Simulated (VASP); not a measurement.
The system is Sr3SnO.

```
Sn Sr O
1.0
     5.12000    0.00000    0.00000
     0.00000    5.12000    0.00000
     0.00000    0.00000    5.12000
Sn Sr O
1 3 1
Direct
  0.00000 0.00000 0.00000
  0.50000 0.50000 0.00000
  0.50000 0.00000 0.50000
  0.00000 0.50000 0.50000
  0.50000 0.50000 0.50000
```

| Item | Value |
| --- | --- |
| Program | VASP 6.6.1 |
| Task | relaxation of cell and atoms |
| Functional | PBE |
| Potentials or basis | VASP PAW PBE potentials, release 54 (Sn, Sr_sv, O) |
| Cutoff | 580 eV |
| k mesh | 5 × 5 × 5 |
| Occupations | fermi-dirac, width 0.05 eV |
| Spin | no spin polarisation |

At the start: pressure 1.7 GPa; volume 26.84 Å³/atom.

Problem. How do energy, volume and symmetry change on relaxing?

Solution. Over 3 steps the energy falls by 5.1 meV/atom and the volume is 27.83 Å³/atom (+3.7 %); space group Pm-3m (No. 221, to 0.05 Å).

Step by step:
```
step  energy change (eV)  largest force (eV/Å)  pressure (GPa)  volume (Å³)
   1              0.0000                0.0000            1.71       134.22
   2             -0.0249                0.0000           -0.22       139.85
   3             -0.0254                0.0000            0.00       139.14
```

Final structure:
```
CELL_PARAMETERS angstrom
5.18180 0.00000 0.00000
0.00000 5.18180 0.00000
0.00000 0.00000 5.18180
ATOMIC_POSITIONS crystal
Sn 0.00000 0.00000 0.00000
Sr 0.50000 0.50000 0.00000
Sr 0.50000 0.00000 0.50000
Sr 0.00000 0.50000 0.50000
O 0.50000 0.50000 0.50000
```

Cost: the PBE cell relaxation behind this (5 atoms in its input) needed 2.6 min of wall time on one MPI rank of Intel Xeon Platinum 8488C (Sapphire Rapids). The command was `mpirun -np 1 vasp_std > vasp.out`. The host was shared, so the time is rough.
